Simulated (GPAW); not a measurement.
HfC:

```
CELL_PARAMETERS angstrom
3.34287 0.00000 0.00000
-1.67143 2.89501 0.00000
0.00000 0.00000 5.20271
ATOMIC_POSITIONS crystal
Hf 0.33333 0.66667 0.25000
Hf 0.66667 0.33333 0.75000
C 0.00000 0.00000 0.50000
C 0.00000 0.00000 0.00000
```

The cell comes from a database or a generator and needn't be the stable form of this composition.

| Property | Result |
| --- | --- |
| Program | GPAW 26.7.0 |
| Task | relaxation of cell and atoms |
| Functional | PBEsol |
| Dispersion | D3(BJ)+ATM |
| Potentials or basis | PAW data sets generated in the run's folder for this functional |
| Cutoff | 800 eV |
| Basis | pw |
| k mesh | 6 × 6 × 4 |
| Occupations | fermi-dirac, width 0.05 eV |
| Spin | no spin polarisation |

At the start: pressure -10.2 GPa; volume 12.59 Å³/atom.

Problem. How do energy, volume and symmetry change on relaxing?

Solution. Over 8 steps the energy falls by 18.9 meV/atom and the volume is 12.07 Å³/atom (-4.1 %); space group P6_3/mmc (No. 194, to 0.05 Å).

The path:
| step | energy change (eV) | largest force (eV/Å) | pressure (GPa) | volume (Å³) |
| --- | --- | --- | --- | --- |
| 1 | 0.0000 | 0.0000 | -10.17 | 50.35 |
| 2 | -0.0256 | 0.0000 | -8.25 | 49.92 |
| 3 | -0.0719 | 0.0000 | 0.72 | 48.14 |
| 4 | -0.0726 | 0.0000 | 0.30 | 48.22 |
| 5 | -0.0740 | 0.0000 | -0.37 | 48.35 |
| 6 | -0.0752 | 0.0000 | -0.57 | 48.39 |
| 7 | -0.0755 | 0.0000 | -0.28 | 48.34 |
| 8 | -0.0754 | 0.0000 | -0.04 | 48.30 |

Final structure:
```xyz
4
Lattice="3.2769 0.0000 0.0000 -1.6384 2.8379 0.0000 0.0000 0.0000 5.1935" Properties=species:S:1:pos:R:3 pbc="T T T"
Hf    0.0000    1.8919    1.2984
Hf    1.6384    0.9460    3.8951
C     0.0000    0.0000    2.5967
C     0.0000    0.0000    0.0000
```

Caveat: the k mesh is coarse (spacing up to 0.36 Å⁻¹), so the values aren't converged; the real-space grid changes only in steps as the cell moves; pairwise dispersion overbinds metals, which lowers pressure and volume.

Run time: the GPAW run behind this (4 atoms in its input) took 4.8 min on one thread of Arm Neoverse V1. The host was shared with other jobs.
